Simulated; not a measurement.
## AlGaN2 (P3m1), two-dimensional strain map

These are results of DFT PBEsol, scalar-relativistic, plane waves, PAW, not measurements. The runs took a 420 eV cutoff, a Γ-centred 9×9×6 mesh and Gaussian smearing (0.05 eV). No spin polarisation. Energies are free energies at this smearing, counted from the undisturbed cell; pressure is positive in compression.

Zero of the scan (as given, not relaxed at this level; it stands at 0.2 GPa, and it needn't be the usual structure):

```xyz
4
Lattice="3.1453 0.0000 0.0000 -1.5726 2.7239 0.0000 0.0000 0.0000 5.0969" Properties=species:S:1:pos:R:3 pbc="T T T"
Al    3.1453    0.0000    5.0931
Ga    1.5726    0.9080    2.5340
N     1.5726    0.9080    0.5699
N     3.1453    0.0000    3.2017
```

The cell is strained by p along both x and y and by q along z, fractional coordinates fixed. Points are written (p, q).

Energy above the undisturbed cell in meV/atom (a dash: not computed):

```csv
p \ q,-0.080,-0.040,0.000,0.040,0.080
-0.080,?,?,296.7,286.6,315.9
-0.040,226.9,–,66.0,–,118.6
0.000,?,28.1,0.0,21.6,78.6
0.040,144.7,–,50.6,–,150.1
0.080,?,–,181.5,–,298.6
```

Problem. Fill in the withheld energies.

Solution. (-0.080, -0.080): 500.5; (-0.080, -0.040): 361.1; (0.000, -0.080): 125.1; (0.080, -0.080): 247.7.

Run times: 19 of the runs behind this (PBEsol single point; inputs of 4 atoms) needed 1.5 to 2.6 s of wall time each (median 1.9 s), on one thread (processor not recorded). Launch command: `dft run input.yaml --threads 1 --pin off --max-ram 1228MiB --backend cpu --events-out ev --progress --plain --runs-dir out`. The program was a development build.
